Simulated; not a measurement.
# Spin spirals in LiVS2 (computed with an electronic-structure code)

Space group P-3m1 (No. 164), 4 atoms in the cell of the first input below: a = 3.433 Å, b = 3.433 Å, c = 5.953 Å, α = 90.00°, β = 90.00°, γ = 120.00°.

The structure is a measured one, not always of the ambient phase, with its volume kept and shape and atoms relaxed (pressure 2.8 GPa with this functional, without spin–orbit coupling). Functional: PBE.

Each state is solved self-consistently from atoms in the crystal's own cell, by the generalised Bloch theorem and without spin–orbit coupling. One of the inputs (q = (0.500, 0.000, 0.000)); the others differ in the wave vector alone:

```yaml
crystal:
  lattice:
    - [3.4325457791, 0.0, 0.0]
    - [-1.7162728895, 2.9726718443, 0.0]
    - [0.0, 0.0, 5.9526753143]
  atoms:
    - { symbol: Li, position: [0.0, 0.0, 0.5] }
    - { symbol: V, position: [0.0, 0.0, 0.0], spin: 1.77, spin_axis: [1.0, 0.0, 0.0] }
    - { symbol: S, position: [0.3333333333, 0.6666666667, 0.2339805344] }
    - { symbol: S, position: [0.6666666667, 0.3333333333, 0.7660194656] }
basis:
  ecutwfc: 420
  ecutrho_ratio: 4
kpoints:
  mp_grid: { grid: [12, 12, 6] }
hamiltonian:
  xc: pbe
scf:
  occupations: { method: gaussian, width: 0.05 }
output:
  forces: true
  stress: false
  eigenvalues: true
  populations: true
magnetization:
  noncollinear: true
  spin_orbit: false
  spin_spiral: { q: [0.5, 0.0, 0.0] }
```

```bash
dft run input.yaml --threads 4 --pin off --max-ram 9216MiB --backend cpu --events-out ev --progress --plain --runs-dir out
```

Time: 100 s on 4 threads of Arm Neoverse V1, with other jobs on the host, peak memory 1.2 GiB.

**Question.** Rank these by energy, lowest first (extrapolated to zero smearing, counted from the spiral at q = 0, meV per cell).
A. q = (0.125, 0.000, 0.000)
B. q = (0.375, 0.000, 0.000)
C. q = (0.250, 0.000, 0.000)
D. q = (0.000, 0.000, 0.500)
E. q = (0.000, 0.000, 0.000)
F. q = (0.000, 0.000, 0.250)
G. q = (0.333, 0.333, 0.000)
H. q = (0.167, 0.167, 0.000)
I. q = (0.500, 0.000, 0.000)

**Answer.** G (-110.65), I (-90.99), B (-82.74), H (-74.36), C (-61.72), A (-23.86), E (0.00), F (8.23), D (16.36).

```tsv
order	meV per cell	largest spin moment, Gaussian weights (μB)
q = (0.000, 0.000, 0.000)	0.00	1.59
q = (0.500, 0.000, 0.000)	-90.99	1.36
q = (0.333, 0.333, 0.000)	-110.65	1.34
q = (0.000, 0.000, 0.500)	16.36	1.58
q = (0.250, 0.000, 0.000)	-61.72	1.44
q = (0.167, 0.167, 0.000)	-74.36	1.41
q = (0.000, 0.000, 0.250)	8.23	1.58
q = (0.125, 0.000, 0.000)	-23.86	1.53
q = (0.375, 0.000, 0.000)	-82.74	1.38
```

The spin moment changes by 16 % over these states, which a model of rigid moments leaves out.

Caveats: each run may end in a state that is not the lowest; only the orders listed are compared, and the order found in nature may be another, or none; the ferromagnetic state is metallic at this level, and the k-mesh was not tested; without a Hubbard U the functional can make an insulator metallic, should this be one.

In-plane antiferromagnetic coupling dominates: every spiral within the vanadium layer lies below the ferromagnet, with the lowest at q = (0.333, 0.333, 0.000), essentially the three-sublattice compromise of a frustrated triangular lattice. The likely origin is direct overlap of partly filled V t2g orbitals across shared octahedral edges, which favours antiparallel spins. Turning the spins along c instead costs energy, up to 16.36 meV per cell, so the coupling between layers is weakly ferromagnetic.

Among the in-plane spirals the moment shrinks steadily as the energy falls, which suggests itinerant character. The energy at q = (0.250, 0.000, 0.000) is well over half that at q = (0.500, 0.000, 0.000), so nearest-neighbour exchange between rigid moments doesn't suffice.

LiVS2 is known to form vanadium trimers with a spin-singlet state on cooling, rather than a spiral. A cell with a single vanadium atom excludes that distortion, so the ranking describes magnetic tendencies of the undistorted lattice and not its competition with trimer bonding.
